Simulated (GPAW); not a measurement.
A run of GPAW 26.7.0 is set up as follows.

File run.py:

```python
from ase import Atoms
from ase.filters import FrechetCellFilter
from ase.io import write
from ase.optimize import BFGS
from ase.units import GPa
from gpaw import GPAW, PW, setup_paths

setup_paths.insert(0, '.')

atoms = Atoms(['Pb', 'O', 'O'],
              cell=[[0.0, 2.701992, 2.701992],
                    [2.701992, 0.0, 2.701992],
                    [2.701992, 2.701992, 0.0]],
              scaled_positions=[[0.0, 0.0, 0.0],
                                [0.75, 0.75, 0.75],
                                [0.25, 0.25, 0.25]],
              pbc=True)

calc = GPAW(mode=PW(800),
            xc='PBEsol',
            kpts={'size': (9, 9, 9), 'gamma': True},
            occupations={'name': 'fermi-dirac', 'width': 0.05},
            nbands=24,
            convergence={'density': 1e-05, 'forces': 0.0001},
            maxiter=150,
            txt='gpaw.txt')
atoms.calc = calc
opt = BFGS(FrechetCellFilter(atoms, scalar_pressure=10 * GPa), trajectory='relax.traj', logfile='-')
done = opt.run(fmax=0.02, steps=60)
calc.write('gs.gpw')
write('result.traj', atoms)
print('Converged:', done)
print('Cell:', atoms.cell.cellpar().round(4))
print('Volume:', round(atoms.get_volume(), 4))
print(atoms.get_scaled_positions().round(5))
```

Potentials or basis: PAW data sets generated in the run's folder for this functional, pw.

Run with:

```bash
$ gpaw-setup -f PBEsol O Pb
$ OMP_NUM_THREADS=1 python run.py
```

Question: Estimate the band gap on the k mesh.

Answer: None (metal or under the smearing width).

Question: Estimate the relaxed volume.

Answer: 11.82 Å³/atom.

Question: Estimate the space group after relaxing (to 0.05 Å).

Answer: Fm-3m (No. 225).

The path:
| step | energy change (eV) | largest force (eV/Å) | pressure (GPa) | volume (Å³) |
| --- | --- | --- | --- | --- |
| 1 | 0.0000 | 0.0000 | -7.11 | 39.45 |
| 2 | -0.0280 | 0.0000 | -4.53 | 38.67 |
| 3 | 0.0474 | 0.0000 | 12.45 | 35.00 |
| 4 | 0.0154 | 0.0000 | 9.74 | 35.47 |

Caveat: the real-space grid changes only in steps as the cell moves. The run has no spin-orbit coupling, so splittings on Pb are missing.

Time and hardware: the PBEsol cell relaxation behind this (3 atoms in its input) took 91 s on one thread of Arm Neoverse V2. The host was shared with other jobs, which can slow a run.
